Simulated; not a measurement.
# BP (F-43m): a series of runs

One crystal, BP, is run at these levels: exchange-only PBE, PBE, PBEsol; tasks: band structure, single point, equation of state.

Everything below comes from runs of the program. Logs are shortened: lines on timing, memory, paths and dates and some standing lists are left out, and cuts for length are marked.

**Measured values to compare with.**

From “Equation of state of single-crystal cubic boron phosphide”, 2014, arxiv:1407.1677, for a bulk crystal of BP at 300 K: bulk modulus 179 ± 1 GPa.

How close the calculation comes is told below.

### 1 The crystal as given

Symmetry: F-43m, No. 216, cubic system. Conventional cell: a = 4.538 Å, b = 4.538 Å, c = 4.538 Å, α = 90.00°, β = 90.00°, γ = 90.00°. P (site symmetry -43m) is surrounded by 4 B at 1.97 Å. B (site symmetry -43m) is surrounded by 4 P at 1.97 Å.

### 2 Band structure, exchange-only PBE

The input, input.yaml:

```yaml
crystal:
  lattice:
    - [0.0, 2.269, 2.269]
    - [2.269, 0.0, 2.269]
    - [2.269, 2.269, 0.0]
  atoms:
    - { symbol: P, position: [0.75, 0.75, 0.75] }
    - { symbol: B, position: [0.0, 0.0, 0.0] }
hamiltonian:
  xc: { exchange: pbe, correlation: none }
  pseudopotentials: { kind: paw }
kpoints:
  mp_grid: { grid: [10, 10, 10] }
  band_path:
    path:
      - [[0.0, 0.0, 0.0], [0.5, 0.0, 0.5], [0.5, 0.25, 0.75], [0.375, 0.375, 0.75], [0.0, 0.0, 0.0], [0.5, 0.5, 0.5], [0.625, 0.25, 0.625], [0.5, 0.25, 0.75], [0.5, 0.5, 0.5], [0.375, 0.375, 0.75]]
      - [[0.625, 0.25, 0.625], [0.5, 0.0, 0.5]]
    npoints: 14
scf:
  occupations: { method: fermi_dirac, width: 0.05 }
  n_extra_bands: 6
output:
  forces: true
  stress: true
  eigenvalues: true
  fatbands: true
  write_density: true
  write_potential: true
  elf: true
  volumetric_format: npy
```

Potentials or basis: built-in PAW.

Command:

```console
> dft run input.yaml --threads 2 --pin off --max-ram 5120MiB --backend cpu --events-out ev --progress --plain --runs-dir out
```

What it wrote:

```text
Warning: RAYON_NUM_THREADS=2 ignored (pool sized by the plan → 2); use --threads N
scf.n_extra_bands = 6 over 4 filled bands (N_el = 8.0): the run solves 10 bands
Engine: dft, x86_64-unknown-linux-gnu
Pseudopotentials: kind: paw
Pseudopotential: P, paw, valence charge 5, recommended cutoff 420 eV (normal), P.paw
Pseudopotential: B, paw, valence charge 3, recommended cutoff 420 eV (normal), B.paw
Functional definition: unnamed
  exchange = pbe_x
  correlation = 0
Crystal: 2 atoms, lattice volume = 23.363 Å³
Basis set: ecut = 420 eV, 459 PW (Γ), exchange–correlation on 48×48×48 points (8 copies of the dense FFT grid, shifted against one another)
Bands: 10, of which v1, the nominal top of the filled ones, is band 4 counted from 1 (3 counted from 0)
Symmetry: 24 space group operations
Space group: F-43m (ITA 216), of the structure as read, at distance tolerance 2.9e-5 Å
k-points: 47 of 1000 (time reversal used)
Non-local potential: P, projectors of the file, l = 0: 2, l = 1: 2, l = 2: 2
Non-local potential: B, projectors of the file, l = 0: 2, l = 1: 2, l = 2: 1
PAW form: soft (Blöchl's): semilocal exchange-correlation on the pseudo side does not see the compensation charge
PAW frozen core: P, regenerated for the run's functional, and the local potential with it (the file was generated under x = pbe(κ = 0.804, μ = 0.2195149727645171), c = pbe(β = 0.06672455060314922))
PAW frozen core: B, regenerated for the run's functional, and the local potential with it (the file was generated under x = pbe(κ = 0.804, μ = 0.2195149727645171), c = pbe(β = 0.06672455060314922))
PAW one-centre angular grid: P, 110 points (default); XC on 64 Gauss nodes
PAW one-centre angular grid: B, 110 points (default); XC on 64 Gauss nodes
Initial density: superposition of atomic densities (neutral atoms: chi_scale 0, normalization atom), corrected by the library's trained network
Initial wavefunctions: pseudopotential atomic-orbital guess
Functional: x = pbe(κ = 0.804, μ = 0.2195149727645171), c = none
SCF iter   1: F=—  HF=-891.340220 eV  |F-HF|=—  |Δ(HF+E_count)|=         —  Δρ=7.32e-3  dr2=1.53e-2  ethr=1.77e-3  ⟨swp⟩=6.2  Hψ=3969  notcnv=0  defer=2
preconditioner: auto → none  [insulator: Δε(μ)=1.584 eV  Ē_g=15.051 eV  σ=0.050 eV  W_gap=1.00  n_scr=0 (ndim 8)  ℏωp=21.7 eV  f_vac=0.000  D(μ)=0.00/eV (n_scr^D=0)  ε∞_Penn≈3.1]
SCF iter   2: F=—  HF=-891.334562 eV  |F-HF|=—  |Δ(HF+E_count)|=   5.66e-3  Δρ=2.58e-3  dr2=1.84e-3  ethr=1.91e-4  ⟨swp⟩=2.0  Hψ=1037  notcnv=0  defer=77
SCF iter   3: F=—  HF=-891.333946 eV  |F-HF|=—  |Δ(HF+E_count)|=   6.17e-4  Δρ=3.07e-4  dr2=2.31e-5  ethr=2.30e-5  ⟨swp⟩=2.3  Hψ=583  notcnv=0  defer=77
SCF iter   4: F=—  HF=-891.333949 eV  |F-HF|=—  |Δ(HF+E_count)|=   2.84e-6  Δρ=1.99e-4  dr2=1.20e-5  ethr=2.88e-7  ⟨swp⟩=2.0  Hψ=563  notcnv=0  defer=77
SCF iter   5: F=—  HF=-891.333946 eV  |F-HF|=—  |Δ(HF+E_count)|=   2.66e-6  Δρ=1.08e-4  dr2=3.58e-6  ethr=1.49e-7  ⟨swp⟩=1.0  Hψ=393  notcnv=0  defer=77
SCF iter   6: F=—  HF=-891.333945 eV  |F-HF|=—  |Δ(HF+E_count)|=   9.95e-7  Δρ=3.76e-5  dr2=4.37e-7  ethr=4.47e-8  ⟨swp⟩=1.9  Hψ=521  notcnv=0  defer=77
SCF iter   7: F=-891.333945 eV  HF=-891.333945 eV  |F-HF|=5.17e-9  |Δ(HF+E_count)|=   1.34e-7  Δρ=4.79e-6  dr2=7.08e-9  ethr=1.25e-9  ⟨swp⟩=12.7  Hψ=3207  notcnv=0
SCF 1 converged in 7 iterations: F = -891.333945 eV  dr2 = 7.08e-9
NSCF: frozen V_eff on 142 k-points
SCF converged after 7 iterations
Free energy (F): -891.333945 eV
Harris-Foulkes:  -891.333945 eV  (|F-HF|=5.17e-9)
Internal energy: -891.333945 eV  (E = F + TS)
E sigma→0 (E₀):  -891.333945 eV
Fermi energy:    11.461193 eV
--- Per-component energies (eV) ---
  E_band       = 34.582700
  E_kinetic    = 122.949330
  E_local      = -70.293717  (includes V_loc(G=0)·N_el)
  E_nonlocal   = 45.813315
  E_hartree    = 17.870223
  E_xc         = -84.813742
  E_vxc        = -89.237591  (∫ρ·V_xc dr)
  E_paw        = -637.398460  (= ΣΔE_a)
  E_vpaw       = -10.388949  (= ΣTr[D̂ρ^β])
  E_aug_tail   = 0.000000  (compensation charges beyond the density's cutoff)
  E_ewald      = -285.491518
  E_core_change = 0.030624  (= ΣΔE_core)
  E_smearing   = -0.000000  (= −TS)
  E_closure    = 0.000000  (closes the sum)
  Σ components = -891.333945   (vs F -891.333945, Δ=0.00e0)
--- Forces (eV/Å), atoms counted from 1 ---
  atom   1  P      0.00000000     0.00000000    -0.00000000
  atom   2  B     -0.00000000    -0.00000000    -0.00000000
  max |Σ_I F_I| component: 2.41e-16 eV/Å
--- Stress (GPa, compression-positive) ---
       16.324000      -0.000000      -0.000000
        0.000000      16.324000       0.000000
       -0.000000       0.000000      16.324000
  P = ⅓ Tr σ = 16.3240 GPa (163.240 kbar)
--- Band table (eV; the first three rows and the last of 47) ---
  k-point 0: bands = ["-4.5913", "10.7201", "10.7201", "10.7201", "14.2469", "14.2469", "14.2469", "18.2180", "22.7758", "22.8721"]
  k-point 1: bands = ["-4.4129", "9.4606", "10.4364", "10.4364", "14.6428", "14.6428", "14.6769", "18.7312", "22.2607", "22.2607"]
  k-point 2: bands = ["-3.8850", "7.1636", "9.8897", "9.8897", "14.8940", "15.3558", "15.3558", "19.9184", "21.7030", "21.7030"]
  k-point 46: bands = ["0.4128", "2.6914", "5.3561", "5.5212", "15.5376", "16.3533", "19.0682", "19.5448", "23.5622", "26.8838"]
```

Run time: 1.3 s. Hardware: 2 threads of INTEL XEON PLATINUM 8581C at 2.10GHz (Emerald Rapids), shared host; peak memory 0.35 GiB.

What came out:

| Property | Result |
| --- | --- |
| Free energy | -891.3339 eV |
| Pressure | 16.3 GPa |
| Band gap on the k mesh | 1.52 eV, indirect (least direct gap 3.53 eV) |
| Band gap along the path | 1.52 eV, indirect (least direct gap 3.53 eV) |

Levels at the corners of the path, in eV from the valence-band top:
```
point  band 1  band 2  band 3  band 4  band 5  band 6  band 7  band 8  band 9
    Γ  -15.31    0.00    0.00    0.00    3.53    3.53    3.53    7.50   12.06
    X  -10.54   -8.46   -4.03   -4.03    1.63    1.97   12.11   12.11   15.33
    W  -10.28   -7.97   -5.50   -5.30    5.54    7.02    7.36    7.57   12.81
    K  -10.55   -8.06   -6.04   -3.43    2.43    6.20    9.78   10.68   11.76
    Γ  -15.31    0.00    0.00    0.00    3.53    3.53    3.53    7.50   12.06
    L  -12.05   -8.85   -1.73   -1.73    3.94    4.88    4.88   10.50   14.59
    U  -10.55   -8.06   -6.04   -3.43    2.43    6.20    9.78   10.68   11.76
    W  -10.28   -7.97   -5.50   -5.30    5.54    7.02    7.36    7.57   12.81
    L  -12.05   -8.85   -1.73   -1.73    3.94    4.88    4.88   10.50   14.59
    K  -10.55   -8.06   -6.04   -3.43    2.43    6.20    9.78   10.68   11.76
    U  -10.55   -8.06   -6.04   -3.43    2.43    6.20    9.78   10.68   11.76
    X  -10.54   -8.46   -4.03   -4.03    1.63    1.97   12.11   12.11   15.33
```

Caveat: so large a pressure means that the cell lies far from this level's equilibrium, or that cutoff or potentials fall short; the PAW data sets come from PBE, with cores solved anew for the run's functional, which leaves a small shift of forces and pressure.

### 3 Band structure, PBE

Changes to input.yaml since step 2:

```diff
@@ -9,4 +9,4 @@
 hamiltonian:
-  xc: { exchange: pbe, correlation: none }
-  pseudopotentials: { kind: paw }
+  xc: pbe
+  pseudopotentials: { kind: paw, partial_waves: polarizable }
 kpoints:
@@ -25,6 +25,2 @@
   eigenvalues: true
-  fatbands: true
-  write_density: true
-  write_potential: true
-  elf: true
-  volumetric_format: npy
+  fatbands: false
```

Potentials or basis: built-in PAW polarizable.

Command:

```console
> dft run input.yaml --threads 2 --pin off --max-ram 5120MiB --backend cpu --events-out ev --progress --plain --runs-dir out
```

What it wrote:

```text
Warning: RAYON_NUM_THREADS=2 ignored (pool sized by the plan → 2); use --threads N
scf.n_extra_bands = 6 over 4 filled bands (N_el = 8.0): the run solves 10 bands
Engine: dft, x86_64-unknown-linux-gnu
Pseudopotentials: kind: paw
Pseudopotential: P, paw, valence charge 5, recommended cutoff 420 eV (normal), P.paw
Pseudopotential: B, paw, valence charge 3, recommended cutoff 420 eV (normal), B.paw
Functional definition: PBE
  parameter kappa = 0.804
  parameter beta = 0.06672455060314922
  exchange = pbe_x(kappa = kappa, mu = beta*pi^2/3)
  correlation = pbe_c(beta = beta)
Crystal: 2 atoms, lattice volume = 23.363 Å³
Basis set: ecut = 420 eV, 459 PW (Γ), exchange–correlation on 48×48×48 points (8 copies of the dense FFT grid, shifted against one another)
Bands: 10, of which v1, the nominal top of the filled ones, is band 4 counted from 1 (3 counted from 0)
Symmetry: 24 space group operations
Space group: F-43m (ITA 216), of the structure as read, at distance tolerance 2.9e-5 Å
k-points: 47 of 1000 (time reversal used)
Non-local potential: P, projectors of the file, l = 0: 2, l = 1: 2, l = 2: 2
Non-local potential: B, projectors of the file, l = 0: 2, l = 1: 2, l = 2: 1
[... 24 lines left out ...]
Fermi energy:    9.867465 eV
--- Per-component energies (eV) ---
  E_band       = 22.181349
  E_kinetic    = 121.696493
  E_local      = -67.907664  (includes V_loc(G=0)·N_el)
  E_nonlocal   = 45.026240
  E_hartree    = 17.052480
  E_xc         = -94.859232
  E_vxc        = -100.531421  (∫ρ·V_xc dr)
  E_paw        = -647.963250  (= ΣΔE_a)
  E_vpaw       = -10.207468  (= ΣTr[D̂ρ^β])
  E_aug_tail   = 0.000001  (compensation charges beyond the density's cutoff)
  E_ewald      = -285.491518
  E_smearing   = -0.000000  (= −TS)
  E_closure    = -0.000000  (closes the sum)
  Σ components = -912.446452   (vs F -912.446452, Δ=0.00e0)
--- Forces (eV/Å), atoms counted from 1 ---
  atom   1  P      0.00000000     0.00000000    -0.00000000
  atom   2  B     -0.00000000     0.00000000     0.00000000
  max |Σ_I F_I| component: 2.96e-16 eV/Å
--- Stress (GPa, compression-positive) ---
        1.132124       0.000000       0.000000
        0.000000       1.132124       0.000000
       -0.000000       0.000000       1.132124
  P = ⅓ Tr σ = 1.1321 GPa (11.321 kbar)
--- Band table (eV; the first three rows and the last of 47) ---
  k-point 0: bands = ["-6.1925", "9.2644", "9.2644", "9.2644", "12.6683", "12.6683", "12.6683", "16.6359", "20.7760", "21.2794"]
  k-point 1: bands = ["-6.0124", "7.9644", "8.9703", "8.9703", "13.0750", "13.0750", "13.1015", "17.1574", "20.6206", "20.6206"]
  k-point 2: bands = ["-5.4791", "5.6238", "8.4118", "8.4118", "13.2960", "13.7919", "13.7919", "18.3300", "20.0359", "20.0359"]
  k-point 46: bands = ["-1.0940", "1.1395", "3.7381", "3.9076", "13.8668", "14.6721", "17.4894", "17.9350", "22.0538", "25.3383"]
```

It took 0.97 s on 2 threads of INTEL XEON PLATINUM 8581C at 2.10GHz (Emerald Rapids), shared host; peak memory 0.34 GiB.

What came out:

| Item | Value |
| --- | --- |
| Free energy | -912.4465 eV |
| Pressure | 1.1 GPa |
| Band gap on the k mesh | 1.24 eV, indirect (least direct gap 3.40 eV) |
| Band gap along the path | 1.24 eV, indirect (least direct gap 3.40 eV) |

Levels at the corners of the path, in eV from the valence-band top:
```tsv
point	band 2	band 3	band 4	band 5	band 6	band 7
Γ	0.00	0.00	0.00	3.40	3.40	3.40
X	-8.58	-4.11	-4.11	1.34	1.66	12.08
W	-8.06	-5.67	-5.47	5.33	6.76	7.24
K	-8.16	-6.22	-3.50	2.15	5.99	9.71
Γ	0.00	0.00	0.00	3.40	3.40	3.40
L	-9.03	-1.76	-1.76	3.78	4.71	4.71
U	-8.16	-6.22	-3.50	2.15	5.99	9.71
W	-8.06	-5.67	-5.47	5.33	6.76	7.24
L	-9.03	-1.76	-1.76	3.78	4.71	4.71
K	-8.16	-6.22	-3.50	2.15	5.99	9.71
U	-8.16	-6.22	-3.50	2.15	5.99	9.71
X	-8.58	-4.11	-4.11	1.34	1.66	12.08
```

As with any semilocal functional, this PBE gap is likely too small.

(Part 1 of 2 ends here.)
